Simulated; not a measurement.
# ZnO (zincite): N on an O site

Aim: make a N on an O site in a supercell of 48 atoms of ZnO (zincite), relax it, in the charges 0, -1, and find its formation energy, moment and surroundings.

Program: an electronic-structure code. Level of theory: DFT PBE, scalar-relativistic, plane waves, PAW. These are calculated values, not measurements.

2 further runs of the same task are left out: 2 set aside as unsound or not needed.

## Step 1: Starting point

It takes space group P6_3mc (No. 186, hexagonal). The conventional cell has a = 3.279 Å, b = 3.279 Å, c = 5.293 Å, α = 90.00°, β = 90.00°, γ = 120.00°. Zn (site symmetry 3m) is surrounded by 4 O at 2.00 to 2.01 Å. O (site symmetry 3m) has 4 Zn at 2.00 to 2.01 Å as nearest neighbours.

Coordinates:

```xyz
4
Lattice="3.2795 0.0000 0.0000 -1.6397 2.8401 0.0000 0.0000 0.0000 5.2933" Properties=species:S:1:pos:R:3 pbc="T T T"
Zn    0.0000    1.8934    2.6465
Zn    1.6397    0.9467   -0.0002
O     1.6397    0.9467    2.0064
O     0.0000    1.8934    4.6530
```

It is the result of an earlier relaxation at this level (volume 12.33 Å³/atom; gap on the mesh: 0.74 eV).

The host's static dielectric tensor, from an earlier linear-response run, has a mean of 10.90.

The perfect supercell (rows 0 -2 1; 2 2 1; -2 0 1 in vectors of this cell) comes from an earlier run at this level (48 atoms, E(σ→0) -93284.3330 eV, gap 1.98 eV on its own mesh).

## Step 2: Making the defect

The atom at (0.626, 0.293, 0.460) of the supercell is replaced. A small random displacement (spread 0.05 Å) lets the symmetry of the site break. Its neighbours are 3 Zn at 2.00 Å, 1 Zn at 2.01 Å.

## Step 3: Relaxing the defect, charge 0

Input file input.yaml:

```yaml
crystal:
  lattice:
    - [3.2794860173, -5.6802364047, 5.2932739962]
    - [3.2794860173, 5.6802364047, 5.2932739962]
    - [-6.5589720346, 0.0, 5.2932739962]
  atoms:
    - { symbol: Zn, position: [0.4966994203, 0.330673983, 0.6688019446], spin: 0.2 }
    - { symbol: Zn, position: [0.8333228631, 0.6666561965, 0.9999895298] }
    - { symbol: Zn, position: [0.1666561965, 0.4999895298, 0.8333228631] }
    - { symbol: Zn, position: [0.6612181688, 0.5017378344, 0.3352687323], spin: 0.2 }
    - { symbol: Zn, position: [0.9999895298, 0.3333228631, 0.1666561965] }
    - { symbol: Zn, position: [0.3333228631, 0.6666561965, 0.4999895298] }
    - { symbol: Zn, position: [0.6666561965, 0.9999895298, 0.8333228631] }
    - { symbol: Zn, position: [0.9999895298, 0.8333228631, 0.6666561965] }
    - { symbol: Zn, position: [0.3333228631, 0.1666561965, 0.9999895298] }
    - { symbol: Zn, position: [0.4999895298, 0.8333228631, 0.1666561965] }
    - { symbol: Zn, position: [0.8264911731, 0.1734011892, 0.5004730876], spin: 0.2 }
    - { symbol: Zn, position: [0.1666561965, 0.9999895298, 0.3333228631] }
    - { symbol: Zn, position: [0.8333228631, 0.4999895298, 0.6666561965] }
    - { symbol: Zn, position: [0.1666561965, 0.8333228631, 0.9999895298] }
    - { symbol: Zn, position: [0.4999895298, 0.6666561965, 0.8333228631] }
    - { symbol: Zn, position: [0.9999895298, 0.6666561965, 0.3333228631] }
    - { symbol: Zn, position: [0.3333228631, 0.4999895298, 0.1666561965] }
    - { symbol: Zn, position: [0.6666561965, 0.8333228631, 0.4999895298] }
    - { symbol: Zn, position: [0.9999895298, 0.1666561965, 0.8333228631] }
    - { symbol: Zn, position: [0.3333228631, 0.9999895298, 0.6666561965] }
    - { symbol: Zn, position: [0.6666561965, 0.3333228631, 0.9999895298] }
    - { symbol: Zn, position: [0.8333228631, 0.9999895298, 0.1666561965] }
    - { symbol: Zn, position: [0.1666561965, 0.3333228631, 0.4999895298] }
    - { symbol: Zn, position: [0.498976506, 0.1633690755, 0.3354759127], spin: 0.2 }
    - { symbol: "N", position: [0.6320304, 0.2846954854, 0.4495168069], spin: 0.2 }
    - { symbol: O, position: [0.9596804702, 0.6263471369, 0.7930138035] }
    - { symbol: O, position: [0.2930138035, 0.4596804702, 0.6263471369] }
    - { symbol: O, position: [0.7930138035, 0.4596804702, 0.1263471369] }
    - { symbol: O, position: [0.1263471369, 0.2930138035, 0.9596804702] }
    - { symbol: O, position: [0.4596804702, 0.6263471369, 0.2930138035] }
    - { symbol: O, position: [0.7930138035, 0.9596804702, 0.6263471369] }
    - { symbol: O, position: [0.1263471369, 0.7930138035, 0.4596804702] }
    - { symbol: O, position: [0.4596804702, 0.1263471369, 0.7930138035] }
    - { symbol: O, position: [0.6263471369, 0.7930138035, 0.9596804702] }
    - { symbol: O, position: [0.9596804702, 0.1263471369, 0.2930138035] }
    - { symbol: O, position: [0.2930138035, 0.9596804702, 0.1263471369] }
    - { symbol: O, position: [0.6263471369, 0.4596804702, 0.7930138035] }
    - { symbol: O, position: [0.9596804702, 0.7930138035, 0.1263471369] }
    - { symbol: O, position: [0.2930138035, 0.6263471369, 0.9596804702] }
    - { symbol: O, position: [0.7930138035, 0.6263471369, 0.4596804702] }
    - { symbol: O, position: [0.1263471369, 0.4596804702, 0.2930138035] }
    - { symbol: O, position: [0.4596804702, 0.7930138035, 0.6263471369] }
    - { symbol: O, position: [0.7930138035, 0.1263471369, 0.9596804702] }
    - { symbol: O, position: [0.1263471369, 0.9596804702, 0.7930138035] }
    - { symbol: O, position: [0.4596804702, 0.2930138035, 0.1263471369] }
    - { symbol: O, position: [0.6263471369, 0.9596804702, 0.2930138035] }
    - { symbol: O, position: [0.9596804702, 0.2930138035, 0.6263471369] }
    - { symbol: O, position: [0.2930138035, 0.1263471369, 0.4596804702] }
  host:
    lattice:
      - [3.2794860173, 0.0, 0.0]
      - [-1.6397430087, 2.8401182023, 0.0]
      - [0.0, 0.0, 5.2932739962]
    atoms:
      - { symbol: Zn, position: [0.3333333333, 0.6666666667, 0.4999685894] }
      - { symbol: Zn, position: [0.6666666667, 0.3333333333, -3.14106e-05] }
      - { symbol: O, position: [0.6666666667, 0.3333333333, 0.3790414106] }
      - { symbol: O, position: [0.3333333333, 0.6666666667, 0.8790414106] }
basis:
  ecutwfc: 420
  xc_grid: 2
kpoints:
  mp_grid: { grid: [2, 2, 2], shift: [0.5, 0.5, 0.5] }
hamiltonian:
  xc: pbe
scf:
  occupations: { method: gaussian, width: 0.01 }
output:
  forces: true
  stress: false
  eigenvalues: true
  populations: true
  charged_corrections:
    defect_position: [0.62634714, 0.2930138, 0.45968047]
    epsilon: [[10.558, 0.0, 0.0], [0.0, 10.558, 0.0], [0.0, 0.0, 11.583]]
magnetization:
  spin_polarized: true
relax:
  adjacent_minimum: "off"
  f_tol: 0.025
  max_steps: 60
```

The run is started by

```bash
> dft run input.yaml --threads 8 --pin off --max-ram 22528MiB --backend cpu --events-out ev --progress --plain --runs-dir out
```

What it wrote, cut to the lines that bear on the results:

```text
Warning: RAYON_NUM_THREADS=8 ignored (pool sized by the plan → 8); use --threads N
[...]
Pseudopotentials: kind: paw
Pseudopotential: Zn, paw, valence charge 12, recommended cutoff 420 eV (normal), Zn.paw
Pseudopotential: N, paw, valence charge 5, recommended cutoff 420 eV (normal), N.paw
Pseudopotential: O, paw, valence charge 6, recommended cutoff 420 eV (normal), O.paw
Functional definition: PBE
[...]
Crystal: 48 atoms, lattice volume = 591.627 Å³
Basis set: ecut = 420 eV, 11543 PW (Γ), exchange–correlation on 120×120×120 points (8 copies of the dense FFT grid, shifted against one another)
Bands: 264, of which v1, the nominal top of the filled ones, is band 216 counted from 1 (215 counted from 0)
Symmetry: 1 space group operations
Space group: P1 (ITA 1), of the structure as read, at distance tolerance 8.4e-5 Å
Magnetic group: BNS 1.1 (UNI 1), of the structure as read, at distance tolerance 8.4e-5 Å
k-points: 4 of 8 (time reversal used)
[...]
Starting moments: Σ|m| = 1 μB on 5 of 48 sites
[...]
SCF iter   1: F=—  HF=-93111.631593 eV  |F-HF|=—  |Δ(HF+E_count)|=         —  Δρ=5.50e-2 (↑4.88e-2 ↓5.50e-2)  dr2=4.40e1  dr2_m=3.29e-1  M=0.000 μB ∫|m|=0.094 μB  β_m=0.30  ethr=3.10e-3  ⟨swp⟩=5.0  Hψ=7092  notcnv=0  defer=35
[...]
spin=Collinear: Resta preconditioning applied to the charge; magnetization (m = ρ↑ − ρ↓) channel mixes plain (no charge-response kernel on spin).
[...]
spin=Collinear: Kerker preconditioning applied to the charge; magnetization (m = ρ↑ − ρ↓) channel mixes plain (no charge-response kernel on spin).
[...]
spin-set hold released at iteration 8 (site moments contracting): the magnetisation degrees of freedom join the quasi-Newton model from the next iteration; the mixer history was flushed
[...]
relax step   1: F+E_penalty+E_count = -93098.62478040 eV  Δ(F+E_penalty+E_count) = +0.000e0 eV  max|allowed force component| = 1.221e0 eV/Å  Δτ_max = 0.0000 Å  (19 SCF iters, dr2 threshold 1.56e-5 eV, accepted)
[...]
relax step   2: F+E_penalty+E_count = -93098.71065319 eV  Δ(F+E_penalty+E_count) = -8.587e-2 eV  max|allowed force component| = 8.124e-1 eV/Å  Δτ_max = 0.0452 Å  (7 SCF iters, dr2 threshold 9.32e-5 eV, accepted)
[...]
spin=Collinear: Kerker preconditioning applied to the charge; magnetization (m = ρ↑ − ρ↓) channel mixes plain (no charge-response kernel on spin).
SCF iter   2: F=—  HF=-93098.790029 eV  |F-HF|=—  |Δ(HF+E_count)|=   1.25e-2  Δρ=3.87e-3 (↑1.34e-3 ↓3.87e-3)  dr2=9.58e-2  dr2_m=1.94e-2  M=1.000 μB ∫|m|=1.104 μB  β_m=0.60  ethr=4.99e-5  ⟨swp⟩=2.0  Hψ=4005  notcnv=0  defer=352
```

## Step 4: The output, continued: N on a O site (b), charge +0, atoms relaxed at the host's cell

Output, continued, cut to the lines that bear on the results:

```text
[...]
spin=Collinear: Resta preconditioning applied to the charge; magnetization (m = ρ↑ − ρ↓) channel mixes plain (no charge-response kernel on spin).
SCF iter   3: F=—  HF=-93098.786032 eV  |F-HF|=—  |Δ(HF+E_count)|=   4.00e-3  Δρ=1.37e-3 (↑4.38e-4 ↓1.37e-3)  dr2=2.81e-2  dr2_m=2.34e-3  M=1.000 μB ∫|m|=1.107 μB  β_m=0.61  ethr=2.22e-5  ⟨swp⟩=2.2  Hψ=3338  notcnv=0  defer=352
[...]
relax step   3: F+E_penalty+E_count = -93098.78343368 eV  Δ(F+E_penalty+E_count) = -7.278e-2 eV  max|allowed force component| = 9.457e-2 eV/Å  Δτ_max = 0.0713 Å  (10 SCF iters, dr2 threshold 4.13e-5 eV, accepted)
[...]
relax step   6: F+E_penalty+E_count = -93098.78769119 eV  Δ(F+E_penalty+E_count) = -1.251e-3 eV  max|allowed force component| = 2.341e-2 eV/Å  Δτ_max = 0.0114 Å  (14 SCF iters, accepted)
[...]
relax step   7: F+E_penalty+E_count = -93098.78795422 eV  Δ(F+E_penalty+E_count) = -2.630e-4 eV  max|allowed force component| = 1.159e-2 eV/Å  Δτ_max = 0.0045 Å  (12 SCF iters, accepted)
SCF converged after 12 iterations
Magnetization: 1.0000 μB (216.0000 up, 215.0000 down)
Absolute magnetization: 1.1108 μB (∫|ρ↑−ρ↓|, with the PAW one-centre terms)
Spin contamination: 0.0029 ħ² per cell (⟨S²⟩ above its minimum at these occupations)
[...]
Free energy (F): -93098.787954 eV
[...]
E sigma→0 (E₀):  -93098.787250 eV
Entropy (-TS):   -0.001408 eV (-0.029 meV/atom)
Fermi energy:    6.856324 eV
[...]
--- Forces (eV/Å), atoms counted from 1 ---
  atom   1  Zn     0.00245425    -0.01013639     0.00178529
  atom   2  Zn    -0.00251530     0.00391553    -0.00027584
  atom   3  Zn     0.00063701    -0.00047049     0.00154465
  atom   4  Zn     0.00820614    -0.00110754    -0.00571682
  atom   5  Zn    -0.00206631     0.00400690     0.00133977
  atom   6  Zn     0.00149517    -0.00158558     0.00335368
  atom   7  Zn    -0.00686551     0.00288109    -0.00004608
  atom   8  Zn    -0.00085008    -0.00361400     0.00145204
[...]
--- Band table (eV; the first three rows and the last of 8) ---
[...]
```

## Step 5: The log goes on: N on a O site (b), charge +0, atoms relaxed at the host's cell

The log, continued, cut to the lines that bear on the results:

```text
[...]
--- Relaxed structure (7 steps of the walk, 6 accepted, 0 SCFs on fresh bases) ---
  F+E_penalty+E_count = -93098.78795422 eV   max|allowed force component| = 1.159e-2 eV/Å
  atoms:
    - { symbol: Zn, position: [0.504913029485563, 0.3352656994992892, 0.6636175195614216] }
    - { symbol: Zn, position: [0.8318302034794408, 0.6664953519403858, 0.9999914459967966] }
    - { symbol: Zn, position: [0.16617366330685568, 0.4987165149235401, 0.8336922045189756] }
    - { symbol: Zn, position: [0.6635998891910908, 0.4978406966445421, 0.3381644367868051] }
    - { symbol: Zn, position: [0.998656825420111, 0.3325100951987219, 0.16813942353045702] }
    - { symbol: Zn, position: [0.333778935421674, 0.6659427744084311, 0.4995215244205952] }
    - { symbol: Zn, position: [0.6665191638504757, 1.0009781811136942, 0.8324240720684969] }
[...]
    20     Zn     10.5809     0.0018
    21     Zn     10.5825     0.0012
    22     Zn     10.5810     0.0018
    23     Zn     10.5859     0.0163
    24      N      6.4753     0.4249
    25      O      7.2385     0.0163
    26      O      7.2310     0.0363
    27      O      7.2260     0.0484
    28      O      7.2415     0.0108
    29      O      7.2348     0.0295
    30      O      7.2344     0.0301
    31      O      7.2415     0.0108
    32      O      7.2258     0.0486
    33      O      7.2420     0.0103
    34      O      7.2303     0.0389
    35      O      7.2398     0.0171
    36      O      7.2408     0.0164
    37      O      7.2422     0.0078
    38      O      7.2428     0.0072
    39      O      7.2366     0.0247
    40      O      7.2437     0.0041
    41      O      7.2438     0.0037
    42      O      7.2438     0.0034
    43      O      7.2420     0.0082
    44      O      7.2410     0.0153
    45      O      7.2410     0.0142
    46      O      7.2394     0.0170
    47      O      7.2336     0.0321
  spilling = 0.009568 (of n_electrons = 431.000000)
```

Wall time 7.2 min (8 threads of Arm Neoverse V2, shared host); peak memory 5.5 GiB.

The steps of the relaxation:

```csv
step,energy from step 1 (eV/cell),largest force component (eV/Å)
1,0.0000,1.2212
2,-0.0859,0.8125
3,-0.1587,0.0946
4x,-0.1532,0.2770
5,-0.1617,0.0341
6,-0.1629,0.0234
7,-0.1632,0.0116
```

Step 1 is the start. 1 step was tried and not accepted (marked x).

The atom that moved most is N25, by 0.12 Å.

The cell's moment is 1.00 μB; within the atoms' spheres the largest parts sit on N25 (0.29).

## Step 6: Relaxing the defect, charge -1

The start is the relaxed geometry of the nearest charge, nudged a little.

Input file input.yaml:

```yaml
crystal:
  lattice:
    - [3.2794860173, -5.6802364047, 5.2932739962]
    - [3.2794860173, 5.6802364047, 5.2932739962]
    - [-6.5589720346, 0.0, 5.2932739962]
  atoms:
    - { symbol: Zn, position: [0.5039259966, 0.3344710355, 0.664261244] }
    - { symbol: Zn, position: [0.8318302035, 0.6664953519, 0.999991446] }
    - { symbol: Zn, position: [0.1661736633, 0.4987165149, 0.8336922045] }
    - { symbol: Zn, position: [0.6619684809, 0.498365188, 0.3387481976] }
    - { symbol: Zn, position: [0.9986568254, 0.3325100952, 0.1681394235] }
    - { symbol: Zn, position: [0.3337789354, 0.6659427744, 0.4995215244] }
    - { symbol: Zn, position: [0.6665191639, 1.0009781811, 0.8324240721] }
    - { symbol: Zn, position: [1.0007206285, 0.8321576169, 0.6661716977] }
    - { symbol: Zn, position: [0.3322005635, 0.1660833559, 0.99884991] }
    - { symbol: Zn, position: [0.4987559078, 0.833958604, 0.1653820726] }
    - { symbol: Zn, position: [0.8264361844, 0.1712998592, 0.5007030972] }
    - { symbol: Zn, position: [0.1668046476, 0.9990514126, 0.3322579398] }
    - { symbol: Zn, position: [0.8331276417, 0.4986759495, 0.6659346488] }
    - { symbol: Zn, position: [0.1653577825, 0.8320961219, 0.9988709476] }
    - { symbol: Zn, position: [0.4992035943, 0.6674410947, 0.832785047] }
    - { symbol: Zn, position: [0.9997560938, 0.6657361593, 0.3328704175] }
    - { symbol: Zn, position: [0.3336675752, 0.4983589231, 0.1661481143] }
    - { symbol: Zn, position: [0.6665968807, 0.8350459106, 0.4992056003] }
    - { symbol: Zn, position: [0.9992765001, 0.1658683894, 0.83349497] }
    - { symbol: Zn, position: [0.3332931304, 1.0010866096, 0.6647701981] }
    - { symbol: Zn, position: [0.6657082794, 0.3331812347, 1.0022557098] }
    - { symbol: Zn, position: [0.83189755, 0.9995274519, 0.1678226865] }
    - { symbol: Zn, position: [0.168352357, 0.3321273287, 0.4999917314] }
    - { symbol: Zn, position: [0.5042774977, 0.1700897193, 0.3368887059] }
    - { symbol: "N", position: [0.6284768981, 0.2903139187, 0.4567304487] }
    - { symbol: O, position: [0.9594475503, 0.6255849972, 0.7936960745] }
    - { symbol: O, position: [0.2937959217, 0.4594933858, 0.6273824708] }
    - { symbol: O, position: [0.7917187901, 0.4605290695, 0.1288884991] }
    - { symbol: O, position: [0.1247700378, 0.2926297206, 0.9607335005] }
    - { symbol: O, position: [0.4588832104, 0.6273438696, 0.2914219272] }
    - { symbol: O, position: [0.7947541006, 0.9588561415, 0.6270181406] }
    - { symbol: O, position: [0.1268058496, 0.7920166209, 0.4591315921] }
    - { symbol: O, position: [0.4596018735, 0.1279841024, 0.7913750925] }
    - { symbol: O, position: [0.6258704881, 0.7939805464, 0.9586215156] }
    - { symbol: O, position: [0.9595860103, 0.1251537995, 0.2942140184] }
    - { symbol: O, position: [0.2914577367, 0.9589780488, 0.1242382339] }
    - { symbol: O, position: [0.6269192592, 0.461023561, 0.796292178] }
    - { symbol: O, position: [0.9588047687, 0.7926505985, 0.1260525506] }
    - { symbol: O, position: [0.2925794295, 0.6255968549, 0.9594147059] }
    - { symbol: O, position: [0.7931575271, 0.6281011999, 0.4600000885] }
    - { symbol: O, position: [0.1265398923, 0.4591258162, 0.2931972865] }
    - { symbol: O, position: [0.459601948, 0.7935089701, 0.6258633196] }
    - { symbol: O, position: [0.7925883371, 0.1264477363, 0.9604087203] }
    - { symbol: O, position: [0.1269570133, 0.9594064915, 0.7920971348] }
    - { symbol: O, position: [0.4576252143, 0.2911065587, 0.1241835013] }
    - { symbol: O, position: [0.6245610845, 0.9579728185, 0.291377222] }
    - { symbol: O, position: [0.9623123703, 0.292545897, 0.6269432496] }
    - { symbol: O, position: [0.2928221402, 0.1249750656, 0.4571508521] }
  host:
    lattice:
      - [3.2794860173, 0.0, 0.0]
      - [-1.6397430087, 2.8401182023, 0.0]
      - [0.0, 0.0, 5.2932739962]
    atoms:
      - { symbol: Zn, position: [0.3333333333, 0.6666666667, 0.4999685894] }
      - { symbol: Zn, position: [0.6666666667, 0.3333333333, -3.14106e-05] }
      - { symbol: O, position: [0.6666666667, 0.3333333333, 0.3790414106] }
      - { symbol: O, position: [0.3333333333, 0.6666666667, 0.8790414106] }
total_charge: -1
basis:
  ecutwfc: 420
  xc_grid: 2
kpoints:
  mp_grid: { grid: [2, 2, 2], shift: [0.5, 0.5, 0.5] }
hamiltonian:
  xc: pbe
scf:
  occupations: { method: gaussian, width: 0.01 }
output:
  forces: true
  stress: false
  eigenvalues: true
  charged_corrections:
    defect_position: [0.62634714, 0.2930138, 0.45968047]
    epsilon: [[10.558, 0.0, 0.0], [0.0, 10.558, 0.0], [0.0, 0.0, 11.583]]
  write_density: true
  write_potential: true
  elf: true
  volumetric_format: npy
relax:
  adjacent_minimum: "off"
  f_tol: 0.025
  max_steps: 60
```

The run is started by

```bash
> dft run input.yaml --threads 8 --pin off --max-ram 22528MiB --backend cpu --events-out ev --progress --plain --runs-dir out
```

What it wrote, cut to the lines that bear on the results:

```text
Warning: RAYON_NUM_THREADS=8 ignored (pool sized by the plan → 8); use --threads N
[...]
[... 5 set-up lines as earlier in the session ...]
[...]
Crystal: 48 atoms, lattice volume = 591.627 Å³
Basis set: ecut = 420 eV, 11543 PW (Γ), exchange–correlation on 120×120×120 points (8 copies of the dense FFT grid, shifted against one another)
Bands: 264, of which v1, the nominal top of the filled ones, is band 216 counted from 1 (215 counted from 0)
[... 2 set-up lines as earlier in the session ...]
k-points: 4 of 8 (time reversal used)
[...]
SCF iter   1: F=—  HF=-93091.869113 eV  |F-HF|=—  |Δ(HF+E_count)|=         —  Δρ=1.14e-2  dr2=5.03e-1  ethr=1.77e-3  ⟨swp⟩=5.8  Hψ=3739  notcnv=0  defer=14
[...]
relax step   1: F+E_penalty+E_count = -93091.71515196 eV  Δ(F+E_penalty+E_count) = +0.000e0 eV  max|allowed force component| = 7.829e-1 eV/Å  Δτ_max = 0.0000 Å  (8 SCF iters, dr2 threshold 1.56e-5 eV, accepted)
[...]
relax step   3: F+E_penalty+E_count = -93091.82596981 eV  Δ(F+E_penalty+E_count) = -3.756e-2 eV  max|allowed force component| = 1.555e-2 eV/Å  Δτ_max = 0.0290 Å  (6 SCF iters, dr2 threshold 1.54e-5 eV, accepted)
[...]
relax step   4: F+E_penalty+E_count = -93091.82597101 eV  Δ(F+E_penalty+E_count) = -1.196e-6 eV  max|allowed force component| = 1.569e-2 eV/Å  Δτ_max = 0.0000 Å  (4 SCF iters, accepted)
SCF converged after 4 iterations
Free energy (F): -93091.825971 eV
[...]
E sigma→0 (E₀):  -93091.825971 eV
Fermi energy:    7.879306 eV
[...]
```

## Step 7: The output, continued: N on a O site (b), charge -1, atoms relaxed at the host's cell

Output, continued, cut to the lines that bear on the results:

```text
[...]
--- Forces (eV/Å), atoms counted from 1 ---
  atom   1  Zn    -0.00675214     0.00881387     0.00264629
  atom   2  Zn     0.00436989     0.00225873     0.00115229
  atom   3  Zn    -0.00003517     0.00322862     0.00221015
  atom   4  Zn     0.01569372    -0.00583143     0.00470509
  atom   5  Zn     0.00132424    -0.00034207     0.00332312
  atom   6  Zn     0.00200447    -0.00521298    -0.00076614
  atom   7  Zn     0.00270188     0.00162616    -0.00276537
  atom   8  Zn    -0.00281174    -0.00325828    -0.00074453
[...]
--- Charged-cell corrections in eV (Makov–Payne, q = -1.000 e, ε = [10.558, 10.558, 11.583]) ---
  F (periodic)     = -93091.825971  (uncorrected; the corrections below are reported, never added to it)
[...]
  F Makov-Payne    = -93091.602376  (F + E_corr1; no measured alignment; for a localised charge, not one spread in a band: unchecked)
  no potential alignment in this run, which stands beside a crystal: run the host's input off dft write-host-input, and read the two finished runs by dft place-levels (neither reads a slab, a wire or a sheet, whose cell leaves a vacuum)
--- Band table (eV) ---
[...]
```

[end of part 1 of 2]
